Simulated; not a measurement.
# PtSeS (P3m1): further runs

Runs on PtSeS. Level: PBE. Tasks: single point, dielectric tensor, phonons.

Program: an electronic-structure code. These are calculated values, not measurements. Logs are shortened: lines on timing, memory, paths and dates and some standing lists are left out, and cuts for length are marked.

### 1 Starting point

It takes space group P3m1 (No. 156, trigonal). The conventional cell has a = 3.682 Å, b = 3.682 Å, c = 5.426 Å, α = 90.00°, β = 90.00°, γ = 120.00°. Around Pt (site symmetry 3m) lie 3 S at 2.44 Å and 3 Se at 2.51 Å. Around Se (site symmetry 3m) lie 3 Pt at 2.51 Å. S (site symmetry 3m) is surrounded by 3 Pt at 2.44 Å.

The cell comes from a database or a generator and needn't be the stable form of this composition.

### 2 Single point, PBE, 19.97 Å³/atom (volume scaled by 0.94)

The input, input.yaml:

```yaml
crystal:
  lattice:
    - [3.607309584, 0.0, 0.0]
    - [-1.803654792, 3.1240217391, 0.0]
    - [0.0, 0.0, 5.3156064686]
  atoms:
    - { symbol: Pt, position: [0.3333333333, 0.6666666667, 0.008069] }
    - { symbol: Se, position: [0.0, 0.0, 0.76167] }
    - { symbol: S, position: [0.6666666667, 0.3333333333, 0.230261] }
kpoints:
  mp_grid: { grid: [8, 8, 5] }
scf:
  occupations: { method: fermi_dirac, width: 0.05 }
hamiltonian:
  xc: pbe
  pseudopotentials: { kind: all_electron, lapw: { basis_error: 0.001 } }
output:
  forces: true
  stress: true
  eigenvalues: true
```

Potentials or basis: all-electron LAPW, scalar-relativistic.

On the command line:

```sh
$ dft run input.yaml --threads 2 --pin off --max-ram 6144MiB --backend cpu --events-out ev --progress --plain --runs-dir out
```

Output:

```text
Warning: RAYON_NUM_THREADS=2 ignored (pool sized by the plan → 2); use --threads N
LAPW: plane waves up to 9.284 Å⁻¹, error target 1.0e-3 eV per atom; small_component_spin mean_spin; S in spheres of 1.117 Å, 14 of its electrons in bands, Dirac shells []; Se in spheres of 1.183 Å, 24 of its electrons in bands, Dirac shells []; Pt in spheres of 1.277 Å, 42 of its electrons in bands, Dirac shells [] (how accurate: hamiltonian.pseudopotentials.lapw.basis_error, Limitations)
Engine: dft, aarch64-unknown-linux-gnu
Pseudopotentials: kind: all_electron
Pseudopotential: Pt, LAPW, valence charge 42, lapw/all_electron/scalar/gaussian/Pt, Koelling and Harmon's equation, gaussian nucleus
Pseudopotential: Se, LAPW, valence charge 24, lapw/all_electron/scalar/gaussian/Se, Koelling and Harmon's equation, gaussian nucleus
Pseudopotential: S, LAPW, valence charge 14, lapw/all_electron/scalar/gaussian/S, Koelling and Harmon's equation, gaussian nucleus
Functional definition: PBE
  parameter kappa = 0.804
  parameter beta = 0.06672455060314922
  exchange = pbe_x(kappa = kappa, mu = beta*pi^2/3)
  correlation = pbe_c(beta = beta)
Crystal: 3 atoms, lattice volume = 59.903 Å³
Basis set: ecut = 328.3806735194592 eV, 795 PW (Γ), exchange–correlation at level 2
Bands: 48, of which v1, the nominal top of the filled ones, is band 40 counted from 1 (39 counted from 0)
Symmetry: 6 space group operations
Space group: P3m1 (ITA 156), of the structure as read, at distance tolerance 3.9e-5 Å
k-points: 40 of 320 (time reversal used)
Non-local potential: Pt, projectors of the file, none
Non-local potential: Se, projectors of the file, none
Non-local potential: S, projectors of the file, none
Initial density: superposition of atomic densities (chi_scale 0.1, normalization cell, long waves kept (reshape's long-wave potential 0.03 eV rms))
Initial wavefunctions: plane waves of lowest kinetic energy (no species holds an atomic orbital)
Functional: x = pbe(κ = 0.804, μ = 0.2195149727645171), c = pbe(β = 0.06672455060314922)
iter 1 solved again at ethr=2.97e-3 eV; its pass at ethr=1.00e-1 eV (dr2=2.38e0 eV) is discarded
SCF iter   1: F=—  HF=-577947.719722 eV  |F-HF|=—  |Δ(HF+E_count)|=         —  Δρ=5.12e-2  dr2=2.38e0  ethr=2.97e-3  ⟨swp⟩=2.0  Hψ=12040  notcnv=0
preconditioner: auto → Resta (q_TF=auto, 2.863 Å⁻¹)  ε∞=4.5  [insulator: Δε(μ)=1.204 eV  Ē_g=12.024 eV  σ=0.050 eV  W_gap=1.00  n_scr=22 (ndim 8)  ℏωp=22.5 eV  f_vac=0.182  D(μ)=0.00/eV (n_scr^D=0)  ε∞_Penn≈4.5]
SCF iter   2: F=—  HF=-577947.190599 eV  |F-HF|=—  |Δ(HF+E_count)|=   5.29e-1  Δρ=2.75e-2  dr2=1.04e0  ethr=2.97e-3  ⟨swp⟩=3.0  Hψ=6093  notcnv=0
iter 3 solved again at ethr=9.84e-5 eV; its pass at ethr=1.30e-3 eV (dr2=7.88e-2 eV) is discarded
SCF iter   3: F=—  HF=-577946.688696 eV  |F-HF|=—  |Δ(HF+E_count)|=   5.02e-1  Δρ=1.21e-2  dr2=7.88e-2  ethr=9.84e-5  ⟨swp⟩=2.0  Hψ=9681  notcnv=0
SCF iter   4: F=—  HF=-577946.686430 eV  |F-HF|=—  |Δ(HF+E_count)|=         —  Δρ=3.74e-3  dr2=1.34e-2  ethr=9.84e-5  ⟨swp⟩=2.0  Hψ=5756  notcnv=0
the basis was enlarged: its passes take 734.1 KiB over the memory plan, 2 of 2 planned eigensolver slots
SCF iter   5: F=—  HF=-577946.684010 eV  |F-HF|=—  |Δ(HF+E_count)|=   2.42e-3  Δρ=1.44e-3  dr2=1.85e-3  ethr=1.67e-5  ⟨swp⟩=2.0  Hψ=5651  notcnv=0
SCF iter   6: F=—  HF=-577946.684721 eV  |F-HF|=—  |Δ(HF+E_count)|=   7.11e-4  Δρ=5.55e-4  dr2=3.25e-4  ethr=2.32e-6  ⟨swp⟩=2.9  Hψ=5701  notcnv=0
SCF iter   7: F=—  HF=-577946.684775 eV  |F-HF|=—  |Δ(HF+E_count)|=   5.46e-5  Δρ=2.18e-4  dr2=4.85e-5  ethr=4.06e-7  ⟨swp⟩=2.9  Hψ=5645  notcnv=0
SCF iter   8: F=—  HF=-577946.684807 eV  |F-HF|=—  |Δ(HF+E_count)|=   3.15e-5  Δρ=1.05e-4  dr2=1.08e-5  ethr=6.07e-8  ⟨swp⟩=3.0  Hψ=5798  notcnv=0
SCF iter   9: F=—  HF=-577946.684814 eV  |F-HF|=—  |Δ(HF+E_count)|=   7.62e-6  Δρ=2.57e-5  dr2=4.09e-7  ethr=1.35e-8  ⟨swp⟩=3.0  Hψ=5890  notcnv=0
SCF iter  10: F=—  HF=-577946.684815 eV  |F-HF|=—  |Δ(HF+E_count)|=   1.16e-6  Δρ=6.95e-6  dr2=3.31e-8  ethr=5.12e-10  ⟨swp⟩=3.0  Hψ=6003  notcnv=0
SCF iter  11: F=-577946.684815 eV  HF=-577946.684815 eV  |F-HF|=1.13e-8  |Δ(HF+E_count)|=   2.08e-8  Δρ=4.79e-6  dr2=2.44e-8  ethr=4.13e-11  ⟨swp⟩=3.0  Hψ=5896  notcnv=0
SCF 1 converged in 11 iterations: F = -577946.684815 eV  dr2 = 2.44e-8
SCF converged after 11 iterations
Free energy (F): -577946.684815 eV
Harris-Foulkes:  -577946.684815 eV  (|F-HF|=1.13e-8)
Internal energy: -577946.684721 eV  (E = F + TS)
E sigma→0 (E₀):  -577946.684768 eV
Entropy (-TS):   -0.000094 eV (-0.031 meV/atom)
Fermi energy:    13.640648 eV
--- Per-component energies (eV) ---
  E_band       = -6673.831280
  E_kinetic    = 647501.390221
  E_xc         = -12788.072779
  E_electrostatic = -1212660.002163  (all electrons and nuclei)
  E_smearing   = -0.000094  (= −TS)
  E_closure    = 0.000000  (closes the sum)
  E_atoms      = -577931.972280  (free atoms, spherical and without spin; not in F)
  Σ components = -577946.684815   (vs F -577946.684815, Δ=0.00e0)
  Basis errors (estimates in eV, not in F): energy 3.3e-4 per atom: plane waves 2.9e-4 (1.6e-4 summed), levels above the bands 4.2e-93, relativity 4.9e-8, radial functions 4.3e-5, core shells 1.3e-6; eigenvalues (radial functions only) 1.3e-6; not estimated: angular momenta, meshes, grids; target (lapw.basis_error) 1.0e-3; muffin-tin radii S 1.117 Å, Se 1.183 Å, Pt 1.277 Å
--- Forces (eV/Å), atoms counted from 1 ---
  atom   1  Pt    -0.00000000    -0.00000000     0.10983492
  atom   2  Se     0.00000000    -0.00000000    -0.67004656
  atom   3  S     -0.00000000     0.00000000     0.56019017
  max |Σ_I F_I| component: 2.15e-5 eV/Å
--- Stress (GPa, compression-positive) ---
        8.353595      -0.000000      -0.000000
       -0.000000       8.353595       0.000000
       -0.000000       0.000000       5.688435
  P = ⅓ Tr σ = 7.4652 GPa (74.652 kbar)
--- Band table (eV; the first three rows and the last of 40) ---
  k-point 0: bands = ["-290.8905", "-290.8905", "-290.7687", "-290.7687", "-290.7600", "-195.1582", "-192.7438", "-137.5421", "-137.5421", "-137.4941", "-134.6383", "-134.6383", "-134.5977", "-86.0236", "-54.6102", "-54.6009", "-54.6009", "-54.5481", "-54.5270", "-54.5270", "-54.4458", "-40.2584", "-40.2584", "-40.1792", "-34.8580", "-34.8580", "-34.8272", "-34.8272", "-34.8149", "-1.9580", "0.7242", "6.5541", "6.9230", "6.9230", "9.5273", "9.5273", "11.1656", "12.4655", "12.4655", "13.3575", "15.5524", "15.5524", "17.8686", "18.3984", "21.2132", "21.2132", "25.0688", "25.8660"]
  k-point 1: bands = ["-290.8905", "-290.8905", "-290.7687", "-290.7687", "-290.7600", "-195.1582", "-192.7438", "-137.5421", "-137.5421", "-137.4941", "-134.6383", "-134.6383", "-134.5977", "-86.0236", "-54.6102", "-54.6009", "-54.6009", "-54.5481", "-54.5270", "-54.5270", "-54.4458", "-40.2584", "-40.2584", "-40.1792", "-34.8580", "-34.8580", "-34.8272", "-34.8272", "-34.8149", "-1.8714", "0.5111", "6.9251", "6.9300", "6.9300", "9.5220", "9.5220", "11.1070", "12.3920", "12.3920", "12.8321", "15.7061", "15.7061", "18.0363", "19.0393", "21.1292", "21.1292", "24.1221", "25.0115"]
  k-point 2: bands = ["-290.8905", "-290.8905", "-290.7687", "-290.7687", "-290.7600", "-195.1582", "-192.7438", "-137.5421", "-137.5421", "-137.4941", "-134.6383", "-134.6383", "-134.5977", "-86.0236", "-54.6102", "-54.6009", "-54.6009", "-54.5481", "-54.5270", "-54.5270", "-54.4458", "-40.2584", "-40.2584", "-40.1792", "-34.8580", "-34.8580", "-34.8272", "-34.8272", "-34.8149", "-1.7017", "0.1569", "6.9414", "6.9414", "7.6212", "9.5136", "9.5136", "10.8649", "12.1297", "12.2809", "12.2809", "15.9611", "15.9611", "18.4577", "19.9700", "20.9539", "20.9539", "22.8836", "24.3589"]
  k-point 39: bands = ["-290.8905", "-290.8905", "-290.7687", "-290.7687", "-290.7600", "-195.1582", "-192.7438", "-137.5421", "-137.5421", "-137.4941", "-134.6383", "-134.6383", "-134.5977", "-86.0233", "-54.6102", "-54.6009", "-54.6009", "-54.5482", "-54.5270", "-54.5270", "-54.4458", "-40.2724", "-40.2679", "-40.1774", "-34.8580", "-34.8573", "-34.8275", "-34.8266", "-34.8144", "-0.0488", "0.2646", "6.6335", "7.1943", "7.7198", "8.7605", "9.0810", "9.8044", "10.1392", "11.2668", "11.5703", "14.8650", "15.5283", "19.4728", "20.6111", "21.2322", "21.8467", "23.1420", "23.8328"]
```

It took 39 s on 2 threads of Arm Neoverse V2, shared host; peak memory 0.49 GiB.

Results:

```yaml
Free_energy: -577946.6848 eV
Pressure: 7.5 GPa
Largest_force: 0.670 eV/Å
Band_gap_on_the_k_mesh: 0.63 eV, indirect (least direct gap 0.89 eV)
```

Caveat: spin-orbit coupling is left out, which moves the levels of the heavy elements; an odd mesh through Γ misses points on the zone boundary, where band edges often lie.

### 3 Single point, PBE, 20.39 Å³/atom (volume scaled by 0.96)

input.yaml, as its differences from that of step 2:

```diff
@@ -2,5 +2,5 @@
   lattice:
-    - [3.607309584, 0.0, 0.0]
-    - [-1.803654792, 3.1240217391, 0.0]
-    - [0.0, 0.0, 5.3156064686]
+    - [3.6327140096, 0.0, 0.0]
+    - [-1.8163570048, 3.1460226171, 0.0]
+    - [0.0, 0.0, 5.3530415504]
   atoms:
```

Potentials or basis: all-electron LAPW, scalar-relativistic.

On the command line:

```sh
$ dft run input.yaml --threads 2 --pin off --max-ram 6144MiB --backend cpu --events-out ev --progress --plain --runs-dir out
```

Wall time 33 s (2 threads of Arm Neoverse V2, shared host); peak memory 0.49 GiB.

It converged, with:

```
Free energy            : -577946.7320 eV
Pressure               : 4.5 GPa
Largest force          : 0.357 eV/Å
Band gap on the k mesh : 0.60 eV, indirect (least direct gap 0.87 eV)
```

Caveat: spin-orbit coupling is left out, which moves the levels of the heavy elements; an odd mesh through Γ misses points on the zone boundary, where band edges often lie.

### 4 Single point, PBE, 20.82 Å³/atom (volume scaled by 0.98)

input.yaml, as its differences from that of step 3:

```diff
@@ -2,5 +2,5 @@
   lattice:
-    - [3.6327140096, 0.0, 0.0]
-    - [-1.8163570048, 3.1460226171, 0.0]
-    - [0.0, 0.0, 5.3530415504]
+    - [3.6577680014, 0.0, 0.0]
+    - [-1.8288840007, 3.1677200104, 0.0]
+    - [0.0, 0.0, 5.3899602449]
   atoms:
```

On the command line:

```sh
$ dft run input.yaml --threads 2 --pin off --max-ram 6144MiB --backend cpu --events-out ev --progress --plain --runs-dir out
```

Wall time 34 s (2 threads of Arm Neoverse V2, shared host); peak memory 0.51 GiB.

It converged, with:

- Free energy: -577946.7568 eV
- Pressure: 1.8 GPa
- Largest force: 0.071 eV/Å
- Band gap on the k mesh: 0.57 eV, indirect (least direct gap 0.86 eV)

Caveat: spin-orbit coupling is left out, which moves the levels of the heavy elements; an odd mesh through Γ misses points on the zone boundary, where band edges often lie; this functional lacks dispersion, which binds the layers, so the pressure and a relaxed spacing across them are unreliable.

### 5 Single point, PBE, 21.24 Å³/atom

input.yaml, as its differences from that of step 4:

```diff
@@ -2,5 +2,5 @@
   lattice:
-    - [3.6577680014, 0.0, 0.0]
-    - [-1.8288840007, 3.1677200104, 0.0]
-    - [0.0, 0.0, 5.3899602449]
+    - [3.6824833998, 0.0, 0.0]
+    - [-1.8412416999, 3.1891241733, 0.0]
+    - [0.0, 0.0, 5.42638]
   atoms:
```

On the command line:

```sh
$ dft run input.yaml --threads 2 --pin off --max-ram 6144MiB --backend cpu --events-out ev --progress --plain --runs-dir out
```

Wall time 33 s (2 threads of Arm Neoverse V2, shared host); peak memory 0.5 GiB.

It converged, with:

```yaml
Free_energy: -577946.7615 eV
Pressure: -0.6 GPa
Largest_force: 0.191 eV/Å
Band_gap_on_the_k_mesh: 0.54 eV, indirect (least direct gap 0.85 eV)
```

Caveat: spin-orbit coupling is left out, which moves the levels of the heavy elements; an odd mesh through Γ misses points on the zone boundary, where band edges often lie; this functional lacks dispersion, which binds the layers, so the pressure and a relaxed spacing across them are unreliable.

### 6 Single point, PBE, 21.67 Å³/atom (volume scaled by 1.02)

input.yaml, as its differences from that of step 5:

```diff
@@ -2,5 +2,5 @@
   lattice:
-    - [3.6824833998, 0.0, 0.0]
-    - [-1.8412416999, 3.1891241733, 0.0]
-    - [0.0, 0.0, 5.42638]
+    - [3.7068714178, 0.0, 0.0]
+    - [-1.8534357089, 3.2102448165, 0.0]
+    - [0.0, 0.0, 5.4623173387]
   atoms:
```

Potentials or basis: all-electron LAPW, scalar-relativistic.

On the command line:

```sh
$ dft run input.yaml --threads 2 --pin off --max-ram 6144MiB --backend cpu --events-out ev --progress --plain --runs-dir out
```

It took 33 s on 2 threads of Arm Neoverse V2, shared host; peak memory 0.49 GiB.

The run converged. Its results:

```
Free energy            : -577946.7485 eV
Pressure               : -2.7 GPa
Largest force          : 0.429 eV/Å
Band gap on the k mesh : 0.52 eV, indirect (least direct gap 0.83 eV)
```

Caveat: spin-orbit coupling is left out, which moves the levels of the heavy elements; an odd mesh through Γ misses points on the zone boundary, where band edges often lie; this functional lacks dispersion, which binds the layers, so the pressure and a relaxed spacing across them are unreliable.

### 7 Single point, PBE, 22.09 Å³/atom (volume scaled by 1.04)

input.yaml, as its differences from that of step 6:

```diff
@@ -2,5 +2,5 @@
   lattice:
-    - [3.7068714178, 0.0, 0.0]
-    - [-1.8534357089, 3.2102448165, 0.0]
-    - [0.0, 0.0, 5.4623173387]
+    - [3.7309426859, 0.0, 0.0]
+    - [-1.865471343, 3.2310911461, 0.0]
+    - [0.0, 0.0, 5.4977879257]
   atoms:
```

On the command line:

```sh
$ dft run input.yaml --threads 2 --pin off --max-ram 6144MiB --backend cpu --events-out ev --progress --plain --runs-dir out
```

Run time: 33 s. Hardware: 2 threads of Arm Neoverse V2, shared host; peak memory 0.49 GiB.

The run converged. Its results:

* Free energy: -577946.7198 eV
* Pressure: -4.5 GPa
* Largest force: 0.648 eV/Å
* Band gap on the k mesh: 0.50 eV, indirect (least direct gap 0.82 eV)

Caveat: spin-orbit coupling is left out, which moves the levels of the heavy elements; an odd mesh through Γ misses points on the zone boundary, where band edges often lie; this functional lacks dispersion, which binds the layers, so the pressure and a relaxed spacing across them are unreliable.

### 8 Single point, PBE, 22.52 Å³/atom (volume scaled by 1.06)

input.yaml, as its differences from that of step 7:

```diff
@@ -2,5 +2,5 @@
   lattice:
-    - [3.7309426859, 0.0, 0.0]
-    - [-1.865471343, 3.2310911461, 0.0]
-    - [0.0, 0.0, 5.4977879257]
+    - [3.7547072928, 0.0, 0.0]
+    - [-1.8773536464, 3.2516718994, 0.0]
+    - [0.0, 0.0, 5.5328066273]
   atoms:
```

On the command line:

```sh
$ dft run input.yaml --threads 2 --pin off --max-ram 6144MiB --backend cpu --events-out ev --progress --plain --runs-dir out
```

It took 32 s on 2 threads of Arm Neoverse V2, shared host; peak memory 0.48 GiB.

The run converged. Its results:

```yaml
Free_energy: -577946.6771 eV
Pressure: -6.2 GPa
Largest_force: 0.847 eV/Å
Band_gap_on_the_k_mesh: 0.48 eV, indirect (least direct gap 0.81 eV)
```

Caveat: spin-orbit coupling is left out, which moves the levels of the heavy elements; an odd mesh through Γ misses points on the zone boundary, where band edges often lie; this functional lacks dispersion, which binds the layers, so the pressure and a relaxed spacing across them are unreliable.

(Part 1 of 2 ends here.)
